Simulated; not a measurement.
# KYS2: what symmetry allows forces and stress to be

```xyz
4
Lattice="2.0524 1.1850 6.7891 -2.0524 1.1850 6.7891 0.0000 -2.3699 6.7891" Properties=species:S:1:pos:R:3 pbc="T T T"
K     0.0000    0.0000   -0.0658
Y     0.0000    0.0000    9.9310
S     0.0000    0.0000    5.1551
S     0.0000    0.0000   15.5305
```

The calculation used DFT PBE, scalar-relativistic, plane waves, PAW.

Plane waves to 420 eV, a k mesh through Γ of 9×9×9 on the computed 4-atom cell and Gaussian smearing (0.02 eV); no spin polarisation.

This distorted cell has space group R3m, with 6 operations.

Question: Without a calculation: in which directions can each atom feel a force?

Answer: A force must be left unchanged by every operation that keeps its atom in place, so it lies in the space that those operations leave fixed. Atoms that the group maps onto each other feel forces of one size.
```csv
atom,site symmetry,operations at the site,equivalent to atom,allowed force (Cartesian)
K1,3m,6,1,"along (0.00, 0.00, 1.00)"
Y2,3m,6,2,"along (0.00, 0.00, 1.00)"
S3,3m,6,3,"along (0.00, 0.00, 1.00)"
S4,3m,6,4,"along (0.00, 0.00, 1.00)"
```

That leaves 4 independent force components of 12, tied by 1 condition that the forces sum to zero, so 3 remain. A relaxation in this cell that keeps the symmetry moves the atoms in these directions alone.

Question: And the stress tensor?

Answer: It must be invariant under the point group, which leaves 2 independent components: yz, xz, xy vanish; xx = yy.

Question: Do the computed values obey this?

Answer: Yes. Forces (eV/Å):
```
K1   0.000  0.000  0.096
Y2   0.000  0.000  2.987
S3   0.000  0.000 -2.878
S4   0.000  0.000 -0.205
```

Stress (GPa, compression positive, xx yy zz yz xz xy): 2.72 2.72 0.96 0.00 0.00 0.00. The program imposes the same operations on density, forces and stress, so this confirms the analysis and is no independent test of the calculation.

Cost: the PBE single point behind this (4 atoms in its input) needed 17 s of wall time on one thread (processor not recorded). The program was a development build.
